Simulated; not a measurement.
The system is CdO2.

```xyz
3
Lattice="3.4762 0.0000 0.0000 -1.7381 3.0105 0.0000 0.0000 0.0000 4.1481" Properties=species:S:1:pos:R:3 pbc="T T T"
Cd    0.0000    0.0000    0.0000
O     0.0000    2.0070    1.0130
O     1.7381    1.0035    3.1350
```

The cell comes from a database or a generator and needn't be the stable form of this composition.

* Program: an electronic-structure code
* Task: relaxation of cell and atoms
* Functional: PBEsol
* Dispersion: D4
* Potentials or basis: built-in PAW
* Cutoff: 420 eV (not typed: the program's choice for these potentials)
* k mesh: 9 × 9 × 7
* Occupations: fermi-dirac, width 0.05 eV
* Spin: no spin polarisation

At the start: volume 14.47 Å³/atom.

Q: How do energy, volume and symmetry change on relaxing?

A: It ends after 10 steps and the volume is 11.46 Å³/atom (-20.8 %); space group P-3m1 (No. 164, to 0.05 Å).

Step by step:
```csv
step,energy change (eV),largest force (eV/Å),volume (Å³)
1,0.0000,0.3201,43.41
2,-0.2688,0.0797,38.70
3,-0.3779,0.1502,35.66
4,-0.4035,0.0793,33.90
5,-0.4055,0.0500,34.61
6,-0.4060,0.0086,34.60
7,-0.4059,0.0007,34.61
8,-0.3938,0.0015,34.61
9,-0.3954,0.0003,34.38
10,-0.3943,0.0003,34.38
```

Final structure:
```
CELL_PARAMETERS angstrom
3.34171 0.00000 0.00000
-1.67086 2.89401 0.00000
0.00000 0.00000 3.55509
ATOMIC_POSITIONS crystal
Cd 0.00000 0.00000 0.00000
O 0.33333 0.66667 0.28403
O 0.66667 0.33333 0.71597
```

Caveat: the volume moved by over 15 %; the plane-wave basis is chosen anew once the cell has moved, so the energies of steps on either side of that aren't comparable; the pressure holds a Pulay correction of +0.8 GPa for the finite cutoff; pairwise dispersion overbinds metals, which lowers pressure and volume; the PAW data sets come from PBE, with cores solved anew for the run's functional, which leaves a small shift of forces and pressure.

Run time: the PBEsol+D4 cell relaxation behind this (3 atoms in its input) took 19 s (wall time) on 2 threads of Arm Neoverse V1, with a peak memory of 0.37 GiB. The command was `dft run input.yaml --threads 2 --pin off --max-ram 5632MiB --backend cpu --events-out ev --progress --plain --runs-dir out`. The host was shared with other jobs. The program was a development build.
